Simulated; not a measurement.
Equation of state of LaAg

```cif
data_structure
_symmetry_space_group_name_H-M 'Pm-3m'
_symmetry_Int_Tables_number 221
_cell_length_a 3.7600
_cell_length_b 3.7600
_cell_length_c 3.7600
_cell_angle_alpha 90.000
_cell_angle_beta 90.000
_cell_angle_gamma 90.000
_cell_volume 53.16
loop_
_atom_site_label
_atom_site_type_symbol
_atom_site_symmetry_multiplicity
_atom_site_Wyckoff_symbol
_atom_site_fract_x
_atom_site_fract_y
_atom_site_fract_z
_atom_site_occupancy
La1 La 1 b 0.50000 0.50000 0.50000 1
Ag1 Ag 1 a 0.00000 0.00000 0.00000 1
```

The runs use the primitive cell with vectors (3.760, 0.000, 0.000), (0.000, 3.760, 0.000), (0.000, 0.000, 3.760) Å, to which the k mesh refers.

The cell is COD entry 9008798, as deposited and not checked against the literature; nothing was relaxed.

Spin–orbit coupling is left out, though it moves levels of the heavy atoms by tenths of an eV or more.

Methods: DFT, PBE, all-electron LAPW, scalar-relativistic; DFT, PBE, PAW with the program's default frozen-core files, scalar-relativistic.

For LAPW: a Γ-centred 9×9×9 k mesh, Fermi–Dirac smearing of 0.08 eV, basis error target 0.25 meV/atom, no spin polarisation. PAW takes a cutoff of 420 eV at this cell. The runs share mesh, smearing and spin set-up. Plane-wave (PAW) pressures include the program's estimate of the Pulay term.

The cell above is scaled evenly, with fractional coordinates and shape held.

```json
{"V/V(cell)": "0.9600", "V (Å³/atom)": "25.516", "P, LAPW (GPa)": "6.11", "P, PAW (GPa)": "6.09", "free energy over the lowest listed, PAW (meV/atom)": "44.2"}
{"V/V(cell)": "0.9800", "V (Å³/atom)": "26.047", "P, LAPW (GPa)": "4.62", "P, PAW (GPa)": "4.60", "free energy over the lowest listed, PAW (meV/atom)": "26.5"}
{"V/V(cell)": "1.0000", "V (Å³/atom)": "26.579", "P, LAPW (GPa)": "3.26", "P, PAW (GPa)": "3.25", "free energy over the lowest listed, PAW (meV/atom)": "13.5"}
{"V/V(cell)": "1.0200", "V (Å³/atom)": "27.110", "P, LAPW (GPa)": "2.04", "P, PAW (GPa)": "2.02", "free energy over the lowest listed, PAW (meV/atom)": "4.8"}
{"V/V(cell)": "1.0400", "V (Å³/atom)": "27.642", "P, LAPW (GPa)": "0.93", "P, PAW (GPa)": "0.91", "free energy over the lowest listed, PAW (meV/atom)": "0.0"}
```

Time and hardware: 10 timed runs behind this (inputs of 2 atoms) needed 4.8 to 30 s of wall time each (median 15 s), on one thread (processor not recorded). The program was a development build.
